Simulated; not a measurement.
Runs of the program on I. The structure is monoclinic, space group C2/m (No. 12). The conventional cell has a = 5.077 Å, b = 7.413 Å, c = 2.880 Å, α = 90.00°, β = 124.24°, γ = 90.00°. I (site symmetry 2/m) has 2 I at 2.88 Å as nearest neighbours.

```tsv
level	gap on the mesh (eV)	pressure (GPa)	relaxed volume (Å³/atom)
LDA	-	0.0	35.53
revPBE	none	0.0	(a)
PBE	none	0.0	55.53
BLYP	none	0.0	127.55
PBEsol	-	0.0	38.12
RPBE	none	0.0	(b)
```

Alike in all rows: task relaxation of cell and atoms; potentials or basis all-electron LAPW, scalar-relativistic; no spin polarisation; cell relaxed; k mesh 7 × 7 × 11; smearing fermi-dirac 0.05 eV; basis error allowed 0.001 eV/atom.

Problem. Estimate the missing entries.

Solution. (a) 99.36; (b) 79.29.

Caveats: the volume moved by over 15 % (some runs); an odd number of electrons without spin polarisation forces a metal (some runs); a magnetic or distorted state may lie lower (some runs).

A k mesh can miss the band edges, and the runs leave out spin-orbit coupling on I.

A gap of «none» marks a metal or a gap under the smearing width.

Time and hardware: 6 timed runs behind this took 2.1 to 7.1 min of wall time each (median 3 min), on one thread of Arm Neoverse V2. For example: LDA cell relaxation, 2.1 min; BLYP cell relaxation, 7.1 min. This isn't a like-for-like benchmark. The hosts were shared, and the program was a development build.
